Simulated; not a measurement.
Two states of MnFeAs

```
Fe As Mn
1.0
     3.78519    0.00000    0.00000
     0.00000    3.78519    0.00000
     0.00000    0.00000    6.06243
Fe As Mn
2 2 2
Direct
  0.00000 0.00000 0.00000
  0.50000 0.50000 0.00000
  0.00000 0.50000 0.74600
  0.50000 0.00000 0.25400
  0.00000 0.50000 0.32930
  0.50000 0.00000 0.67070
```

Method: PBE; PAW, plane waves to 420 eV, 5×5×3 Γ-centred mesh, fermi-dirac occupations (width 0.1 eV), atoms fixed.

State A: Fe1 along (-0.99, 0.15, 0.03), Fe2 along (-0.99, 0.15, 0.03), Mn5 along (0.99, -0.15, -0.03), Mn6 along (0.99, -0.15, -0.03) (spinors with spin-orbit coupling). State B: Fe1 along (0.00, 0.00, 1.00), Fe2 along (0.00, 0.00, -1.00), Mn5 along (0.00, 0.00, 1.00), Mn6 along (0.00, 0.00, -1.00) (spinors with spin-orbit coupling).

Task: Which state is lower, and how do they differ?

Result: State A is lower by 18.3 meV an atom at zero smearing; in free energy at this smearing B lies +14.3 meV an atom from A.

```json
{"state": "A", "free energy (meV/atom)": "0.0", "largest moment in a small sphere (μB)": "3.29", "net moment (μB/cell)": "4.30", "gap on mesh (eV)": "metal", "pressure (GPa)": "-5.7", "largest force (eV/Å)": "0.38"}
{"state": "B", "free energy (meV/atom)": "14.3", "largest moment in a small sphere (μB)": "3.23", "net moment (μB/cell)": "0.00", "gap on mesh (eV)": "metal", "pressure (GPa)": "-7.8", "largest force (eV/Å)": "0.44"}
```

Origin: a database entry at a rescaled volume. Caveats: the k mesh is coarse if the cell is a metal; the SCF threshold is loose for a stress.

Cost: of two timed runs behind this (inputs of 6 atoms), the shorter took 1.8 min of wall time and the longer 2.7 min, on 2 threads (processor not recorded). The program was a development build.
